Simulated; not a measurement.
**Choice of functional: AlP**

```
Al P
1.0
     0.00000    2.72550    2.72550
     2.72550    0.00000    2.72550
     2.72550    2.72550    0.00000
Al P
1 1
Direct
  0.00000 0.00000 0.00000
  0.75000 0.75000 0.75000
```

Atom numbers follow the list: Al1, P2.

The cell is COD entry 9008831, as deposited and not checked against the literature; nothing was relaxed. It is an old determination, and later ones may differ.

One fixed cell is solved with several functionals by all-electron LAPW, scalar-relativistically. A positive pressure means that the functional wants a larger cell.

Sampling and basis: a Γ-centred 13×13×13 k mesh, Fermi–Dirac smearing of 0.03 eV, basis error target 0.25 meV/atom, no spin polarisation.

| setting | P (GPa) | gap over the k mesh and a high-symmetry path (eV) | lowest level at Γ above −25 eV, from the valence-band top or, without a gap, the Fermi level (eV) |
| --- | --- | --- | --- |
| PBE | 2.68 | 1.57 | -11.53 |
| LDA | -0.87 | 1.44 | -11.54 |
| PBEsol | 0.89 | 1.43 | -11.56 |
| r²SCAN | ? | 1.90 | ? |

(1) Give the missing entry: row "r²SCAN", column "P (GPa)".

(2) Give the missing entry: row "r²SCAN", column "lowest level at Γ above −25 eV, from the valence-band top or, without a gap, the Fermi level (eV)".

Answers

(1) 1.38.

(2) -12.03.

Timing: 4 timed runs behind this (inputs of 2 atoms) took 12 to 44 s of wall time each, on one thread (processor not recorded). The program was a development build.
